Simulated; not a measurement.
# VPt2: straining the crystal, equal strain of all cell vectors

One table from this session's results is given with a row withheld; the runs are named, their logs left out.

Program: an electronic-structure code. Level of theory: DFT PBEsol, scalar-relativistic, plane waves, PAW. These are calculated values, not measurements.

**The system as given**

It takes space group Immm (No. 71, orthorhombic). Conventional cell: a = 2.730 Å, b = 3.800 Å, c = 8.323 Å, α = 90.00°, β = 90.00°, γ = 90.00°. Around V (site symmetry mmm) lie 10 Pt at 2.69 to 2.84 Å and 2 V at 2.73 Å. Around Pt (site symmetry mm2) lie 7 Pt at 2.65 to 2.79 Å and 5 V at 2.69 to 2.84 Å.

Coordinates:

```xyz
3
Lattice="-1.3650 1.9000 4.1615 1.3650 -1.9000 4.1615 1.3650 1.9000 -4.1615" Properties=species:S:1:pos:R:3 pbc="T T T"
V     0.0000    0.0000    0.0000
Pt    0.0000    0.0000    2.8381
Pt    0.0000    0.0000    5.4849
```

The structure comes from the Crystallography Open Database.

The first run:

(A quick probe on a coarse mesh, which set the mesh and smearing, is not shown.)

The input, input.yaml:

```yaml
crystal:
  lattice:
    - [-1.365, 1.9, 4.1615]
    - [1.365, -1.9, 4.1615]
    - [1.365, 1.9, -4.1615]
  atoms:
    - { symbol: V, position: [0.0, 0.0, 0.0] }
    - { symbol: Pt, position: [0.341, 0.341, 0.0] }
    - { symbol: Pt, position: [0.659, 0.659, 0.0] }
basis:
  ecutwfc: 420
kpoints:
  mp_grid: { grid: [18, 18, 18] }
hamiltonian:
  xc: pbesol
scf:
  occupations: { method: gaussian, width: 0.1 }
output:
  forces: true
  stress: true
  eigenvalues: true
  write_density: true
  write_potential: true
  elf: true
  volumetric_format: npy
relax:
  adjacent_minimum: "off"
  f_tol: 0.005
  max_steps: 80
  cell: { stress_tol: 0.05 }
```

Run with:

```
dft run input.yaml --threads 1 --pin off --max-ram 2560MiB --backend cpu --events-out ev --progress --plain --runs-dir out
```

Steps of the session up to this table: The relaxation; The unstrained reference; The cell strained by -2.0 %; Strain +2.0 %; Strain -4.0 %; The cell strained by +4.0 %; Strain -6.0 %; At +6.0 %.

One table of the session follows, with a row left open; its other results are not shown here.

It belongs to the step «Energy and stress against strain (a metal throughout)». Lengths are those of the vectors of the cell that was run; stresses in GPa:

| strain (%) | ΔE (meV/atom) | a (Å) | b (Å) | c (Å) |
| --- | --- | --- | --- | --- |
| -6.0 | 507.6 | 2.545 | 3.557 | 7.802 |
| -4.0 | ? | ? | ? | ? |
| -2.0 | 47.8 | 2.653 | 3.709 | 8.134 |
| +0.0 | 0.0 | 2.707 | 3.784 | 8.300 |
| +2.0 | 41.1 | 2.762 | 3.860 | 8.466 |
| +4.0 | 151.8 | 2.816 | 3.936 | 8.632 |
| +6.0 | 315.9 | 2.870 | 4.011 | 8.798 |

Q: Estimate the row for strain (%) = -4.0 from the others.

Worked estimate for «ΔE (meV/atom)». A straight line through the neighbours (-6.0, 507.6) and (-2.0, 47.8) gives 507.6 + (47.8 − 507.6) × (-4.0 + 6.0) / (-2.0 + 6.0) = 277.7; a parabola fitted to 3 rows on both sides gives 217.0.

The run gave: ΔE (meV/atom): 207.7; a (Å): 2.599; b (Å): 3.633; c (Å): 7.968. In «ΔE (meV/atom)» the line misses by +70.0 and the parabola by +9.3.

ΔE is over the unstrained cell. Stress in GPa, positive in compression, on the Cartesian axes of the input. 

Limits of these values: The start is a reported cell, which holds thermal expansion that this zero-temperature run lacks. Warnings in the runs' records: stress scf threshold loose, seeded moment not kept.

Wall-clock times: PBEsol single point (2 runs, 3 to 6 atoms), 28 to 34 s each; PBEsol relaxation (6 runs, 6 atoms), 1.8 to 3.1 min each; PBEsol cell relaxation (3 atoms), 7.4 min. They ran on one thread of Arm Neoverse V1. This isn't a like-for-like benchmark. The hosts were shared with other jobs. The program was a development build.
